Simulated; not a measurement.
# HfTe2 (P-3m1): all-electron LAPW single point

A script is to give an all-electron LAPW single point; the system is HfTe2 (P-3m1).

Computed with an electronic-structure code, driven from Python. Level of theory: DFT PBEsol, all-electron LAPW.

## Step 1: The system

Symmetry: P-3m1, No. 164, trigonal system. The conventional cell has a = 3.992 Å, b = 3.992 Å, c = 7.032 Å, α = 90.00°, β = 90.00°, γ = 120.00°. Hf (site symmetry -3m) is surrounded by 6 Te at 2.89 Å. Te (site symmetry 3m) has 3 Hf at 2.89 Å as nearest neighbours.

No structure file is read: the coordinates are typed or built in the script.

## Step 2: The code

lapw_hfte2.py

```python
# -*- coding: utf-8 -*-
"""HfTe2 with all its electrons on LAPW."""

from collections import Counter
import json

import dft as az

SMEARING = "fermi_dirac"
XC = "pbesol"
KGRID = (7, 7, 4)

hfte2 = (
    az.Lattice.of((3.99240015, 0.0, 0.0), (-1.99620008, 3.45751995, 0.0), (0.0, 0.0, 7.03236271))
    .atom("Hf", (0.0, 0.0, 0.0))
    .atom("Te", (1 / 3, 2 / 3, 0.24730065))
    .atom("Te", (2 / 3, 1 / 3, 0.75269935))
)

calc = (
    hfte2.calculation()
    .occupations(SMEARING)
    .functional(XC)
    .kpoints(*KGRID)
    .pseudopotentials("all_electron", lapw=True)
    .band_table()
)
result = calc.run(events_out="events.ndjson")
summary = result.report
with open("events.ndjson") as stream:
    kinds = Counter(json.loads(line)["event"] for line in stream)
print("events:", {kind: kinds[kind] for kind in ("scf_iter", "scf_done", "notice", "finished")})

n_atoms = len(summary["lattice"]["sites"])
print("F =", round(summary["free_energy_ev"], 4), "eV for", n_atoms, "atoms")
print("E(sigma -> 0) =", round(summary["energy_sigma0_ev"], 4), "eV, TS =", round(summary["entropy_ts_ev"], 5), "eV")
print("closed by", summary["closed_by"], "after", summary["n_iterations"], "iterations")

gap = None if "band_edges_ev" not in summary else summary["band_edges_ev"][1] - summary["band_edges_ev"][0]
print("gap on the k mesh:", "withheld (metal, or smearing too wide to tell)" if gap is None else f"{gap:.3f} eV")
print("lowest empty less highest filled band, by band count:", round(summary["gap_by_band_count_ev"], 3), "eV")

errors = summary["lapw_basis_errors"]
print(f"estimated basis error {1000 * errors['total_ev_per_atom']:.3f} meV/atom, target {1000 * errors['basis_error_target_ev_per_atom']:.3f}")
for sphere in errors["spheres"]:
    print(f"  {sphere['species']:2s} muffin-tin radius {sphere['muffin_tin_radius_ang']:.3f} A, core shells {sphere['core_shells']}")
```

## Step 3: Launch

Run with:

```console
$ python lapw_hfte2.py
```

The log of the run:

```text
events: {'scf_iter': 8, 'scf_done': 1, 'notice': 3, 'finished': 1}
F = -779741.1988 eV for 3 atoms
E(sigma -> 0) = -779741.1862 eV, TS = 0.02531 eV
closed by deck_thresholds after 8 iterations
gap on the k mesh: withheld (metal, or smearing too wide to tell)
lowest empty less highest filled band, by band count: -0.368 eV
estimated basis error 0.114 meV/atom, target 0.250
  Te muffin-tin radius 1.408 A, core shells 6
  Hf muffin-tin radius 1.480 A, core shells 7
```

Wall time 29 s (1 thread of Arm Neoverse V2, shared host); peak memory 0.62 GiB.

Lines on the test bed's own set-up are left out of the output.

A comment line of the script is reworded here; the code is as run.

## Step 4: The run's own record

From the engine's report, whether the script printed it or not:

```csv
item,value
SCF cycles in all,8
k-points solved,28
plane waves,1087
bands,54
valence electrons,90
free energy (eV),-779741.19881
Fermi level (eV),11.481
"lowest empty less highest filled level on the mesh, by band count (eV)",-0.368
```

## Step 5: Again, from the shell

Run from a file, the same calculation prints its log.

input.yaml

```yaml
crystal:
  lattice:
    - [3.99240015, 0.0, 0.0]
    - [-1.99620008, 3.45751995, 0.0]
    - [0.0, 0.0, 7.03236271]
  atoms:
    - { symbol: Hf, position: [0.0, 0.0, 0.0] }
    - { symbol: Te, position: [0.3333333333333, 0.6666666666667, 0.24730065] }
    - { symbol: Te, position: [0.6666666666667, 0.3333333333333, 0.75269935] }
kpoints:
  mp_grid: { grid: [7, 7, 4] }
hamiltonian:
  xc: pbesol
  pseudopotentials: { kind: all_electron, lapw: {} }
scf:
  occupations: { method: fermi_dirac }
output:
  eigenvalues: true
```

Run with:

```console
$ dft run input.yaml --threads 1 --pin off --max-ram 3072MiB --backend cpu --events-out ev --progress --plain --runs-dir out
```

The log of the run:

```text
Warning: RAYON_NUM_THREADS=1 ignored (pool sized by the plan → 1); use --threads N
LAPW: plane waves up to 8.665 Å⁻¹, error target 2.5e-4 eV per atom; small_component_spin mean_spin; Te in spheres of 1.408 Å, 24 of its electrons in bands, Dirac shells []; Hf in spheres of 1.480 Å, 42 of its electrons in bands, Dirac shells [] (how accurate: hamiltonian.pseudopotentials.lapw.basis_error, Limitations)
Engine: dft, aarch64-unknown-linux-gnu
Pseudopotentials: kind: all_electron
Pseudopotential: Hf, LAPW, valence charge 42, lapw/all_electron/scalar/gaussian/Hf, Koelling and Harmon's equation, gaussian nucleus
Pseudopotential: Te, LAPW, valence charge 24, lapw/all_electron/scalar/gaussian/Te, Koelling and Harmon's equation, gaussian nucleus
Functional definition: PBEsol
  exchange = pbesol_x
  correlation = pbesol_c
Crystal: 3 atoms, lattice volume = 97.073 Å³
Basis set: ecut = 286.09139422299876 eV, 1087 PW (Γ), exchange–correlation at level 2
Bands: 54, of which v1, the nominal top of the filled ones, is band 45 counted from 1 (44 counted from 0)
Symmetry: 12 space group operations
Space group: P-3m1 (ITA 164), of the structure as read, at distance tolerance 4.6e-5 Å
k-points: 28 of 196
Non-local potential: Hf, projectors of the file, none
Non-local potential: Te, projectors of the file, none
Initial density: superposition of atomic densities (chi_scale 0.1, normalization cell, long waves kept (reshape's long-wave potential 0.23 eV rms))
Initial wavefunctions: plane waves of lowest kinetic energy (no species holds an atomic orbital)
Functional: x = pbesol(κ = 0.804, μ = 0.12345679012345678), c = pbesol(β = 0.046)
iter 1 solved again at ethr=8.45e-4 eV; its pass at ethr=1.00e-1 eV (dr2=7.60e-1 eV) is discarded
SCF iter   1: F=—  HF=-779741.484739 eV  |F-HF|=—  |Δ(HF+E_count)|=         —  Δρ=2.31e-2  dr2=7.61e-1  ethr=8.45e-4  ⟨swp⟩=2.2  Hψ=9299  notcnv=0
preconditioner: auto → LDOS  [metal: Δε(μ)=0.059 eV  Ē_g=12.339 eV  σ=0.100 eV  W_gap=0.15  n_scr=36 (ndim 8)  ℏωp=20.6 eV  f_vac=0.179  D(μ)=0.57/eV (n_scr^D=2)  β→1.0]
SCF iter   2: F=—  HF=-779741.479706 eV  |F-HF|=—  |Δ(HF+E_count)|=   5.03e-3  Δρ=1.31e-2  dr2=3.01e-1  ethr=8.45e-4  ⟨swp⟩=2.9  Hψ=4724  notcnv=0
iter 3 solved again at ethr=2.52e-5 eV; its pass at ethr=3.35e-4 eV (dr2=2.27e-2 eV) is discarded
SCF iter   3: F=—  HF=-779741.249356 eV  |F-HF|=—  |Δ(HF+E_count)|=   2.30e-1  Δρ=3.50e-3  dr2=2.27e-2  ethr=2.52e-5  ⟨swp⟩=2.0  Hψ=7878  notcnv=0
SCF iter   4: F=—  HF=-779741.200496 eV  |F-HF|=—  |Δ(HF+E_count)|=   4.89e-2  Δρ=1.58e-3  dr2=3.88e-3  ethr=2.52e-5  ⟨swp⟩=2.0  Hψ=4505  notcnv=0
SCF iter   5: F=—  HF=-779741.198807 eV  |F-HF|=—  |Δ(HF+E_count)|=         —  Δρ=3.79e-4  dr2=2.16e-4  ethr=4.31e-6  ⟨swp⟩=2.1  Hψ=4509  notcnv=0
the basis was enlarged: its passes take 911.4 KiB over the memory plan, 1 of 1 planned eigensolver slots
SCF iter   6: F=—  HF=-779741.198817 eV  |F-HF|=—  |Δ(HF+E_count)|=   9.94e-6  Δρ=1.00e-4  dr2=3.12e-5  ethr=2.40e-7  ⟨swp⟩=2.0  Hψ=4507  notcnv=0
SCF iter   7: F=—  HF=-779741.198812 eV  |F-HF|=—  |Δ(HF+E_count)|=   4.05e-6  Δρ=3.23e-5  dr2=8.94e-7  ethr=3.47e-8  ⟨swp⟩=2.0  Hψ=4507  notcnv=0
SCF iter   8: F=-779741.198813 eV  HF=-779741.198813 eV  |F-HF|=2.67e-8  |Δ(HF+E_count)|=   4.92e-7  Δρ=8.58e-6  dr2=4.51e-8  ethr=9.94e-10  ⟨swp⟩=2.7  Hψ=4535  notcnv=0
SCF 1 converged in 8 iterations: F = -779741.198813 eV  dr2 = 4.51e-8
SCF converged after 8 iterations
Free energy (F): -779741.198813 eV
Harris-Foulkes:  -779741.198813 eV  (|F-HF|=2.67e-8)
Internal energy: -779741.173503 eV  (E = F + TS)
E sigma→0 (E₀):  -779741.186158 eV
Entropy (-TS):   -0.025310 eV (-8.437 meV/atom)
Fermi energy:    11.481191 eV
--- Per-component energies (eV) ---
  E_band       = -6467.236815
  E_kinetic    = 846614.405081
  E_xc         = -17713.896596
  E_electrostatic = -1608641.681987  (all electrons and nuclei)
  E_smearing   = -0.025310  (= −TS)
  E_closure    = 0.000000  (closes the sum)
  E_atoms      = -779723.903876  (free atoms, spherical and without spin; not in F)
  Σ components = -779741.198813   (vs F -779741.198813, Δ=0.00e0)
  Basis errors (estimates in eV, not in F): energy 1.1e-4 per atom: plane waves 1.0e-4 (5.8e-5 summed), levels above the bands 9.0e-34, relativity 4.6e-9, radial functions 9.6e-6, core shells 8.7e-9; eigenvalues (radial functions only) 4.2e-7; not estimated: angular momenta, meshes, grids; target (lapw.basis_error) 2.5e-4; muffin-tin radii Te 1.408 Å, Hf 1.480 Å
--- Band table (eV; the first three rows and the last of 28) ---
  k-point 0: bands = ["-362.5873", "-362.5873", "-362.5767", "-190.6839", "-190.6839", "-190.6778", "-190.6540", "-190.6540", "-147.2318", "-147.2318", "-97.3419", "-97.3419", "-97.3419", "-97.3419", "-97.3263", "-97.3263", "-51.3774", "-24.8048", "-24.8048", "-24.8012", "-24.8012", "-24.7845", "-24.7845", "-24.7834", "-24.7834", "-24.7756", "-24.7746", "-19.9884", "-19.9787", "-19.9787", "-1.3859", "-1.3674", "-1.3629", "-1.3524", "-1.3524", "-1.3470", "-1.3470", "-0.5709", "0.7254", "6.5559", "9.3316", "9.3316", "11.3045", "11.8354", "11.8354", "12.3529", "12.3863", "12.3863", "15.5131", "15.5131", "15.5314", "15.8365", "18.7917", "18.7917"]
  k-point 1: bands = ["-362.5873", "-362.5873", "-362.5767", "-190.6839", "-190.6839", "-190.6778", "-190.6540", "-190.6540", "-147.2318", "-147.2318", "-97.3419", "-97.3419", "-97.3419", "-97.3419", "-97.3263", "-97.3263", "-51.3774", "-24.8050", "-24.8050", "-24.8010", "-24.8010", "-24.7845", "-24.7845", "-24.7835", "-24.7835", "-24.7754", "-24.7747", "-19.9884", "-19.9787", "-19.9787", "-1.3861", "-1.3678", "-1.3629", "-1.3524", "-1.3524", "-1.3470", "-1.3470", "-0.4898", "0.5806", "6.9592", "9.3487", "9.3487", "10.2677", "11.7687", "11.7687", "12.3796", "12.3796", "12.7028", "15.6690", "15.6690", "15.9128", "16.4162", "18.8079", "18.8079"]
  k-point 2: bands = ["-362.5873", "-362.5873", "-362.5767", "-190.6839", "-190.6839", "-190.6778", "-190.6540", "-190.6540", "-147.2318", "-147.2318", "-97.3419", "-97.3419", "-97.3419", "-97.3419", "-97.3263", "-97.3263", "-51.3774", "-24.8052", "-24.8052", "-24.8008", "-24.8008", "-24.7844", "-24.7844", "-24.7835", "-24.7835", "-24.7751", "-24.7750", "-19.9884", "-19.9787", "-19.9787", "-1.3864", "-1.3681", "-1.3629", "-1.3524", "-1.3524", "-1.3470", "-1.3470", "-0.3844", "0.4148", "7.5671", "9.3039", "9.3663", "9.3663", "11.7043", "11.7043", "12.3724", "12.3724", "12.8249", "15.8362", "15.8362", "16.0524", "17.4775", "18.7811", "18.7811"]
  k-point 27: bands = ["-362.5873", "-362.5873", "-362.5767", "-190.6839", "-190.6839", "-190.6778", "-190.6540", "-190.6540", "-147.2318", "-147.2318", "-97.3419", "-97.3419", "-97.3419", "-97.3419", "-97.3263", "-97.3263", "-51.3760", "-24.8046", "-24.8012", "-24.8002", "-24.7992", "-24.7852", "-24.7846", "-24.7839", "-24.7833", "-24.7725", "-24.7723", "-20.0330", "-20.0147", "-19.9661", "-1.3767", "-1.3725", "-1.3565", "-1.3548", "-1.3537", "-1.3518", "-1.3464", "0.9535", "0.9957", "7.1433", "7.6735", "8.1753", "8.8633", "9.5100", "9.5699", "12.8550", "13.1011", "13.7232", "15.1148", "16.1881", "17.1415", "17.2231", "17.6360", "18.5436"]
```

It took 28 s on 1 thread of Arm Neoverse V2, shared host; peak memory 0.55 GiB.

Script and command line differ by 0.000 meV in the energy.

## Step 6: What came out

```
       quantity                                   value
    free energy  -779741.1988 eV (-259913.7329 eV/atom)
gap on the mesh                                    none
```

In words: Filled and empty levels meet on the mesh: no gap at this level. What to keep in mind:
- All-electron totals depend on functional, relativistic treatment and basis; only differences at equal settings carry meaning.
- The mesh is modest for a metal, so energies can be off by several to tens of meV an atom and pressures by half a GPa or more; differences at equal mesh fare better.
- The structure comes from a database of computed cells and needn't be a stable or known phase.
- Gaps and levels are Kohn-Sham values on a finite set of k-points, without spin-orbit coupling.
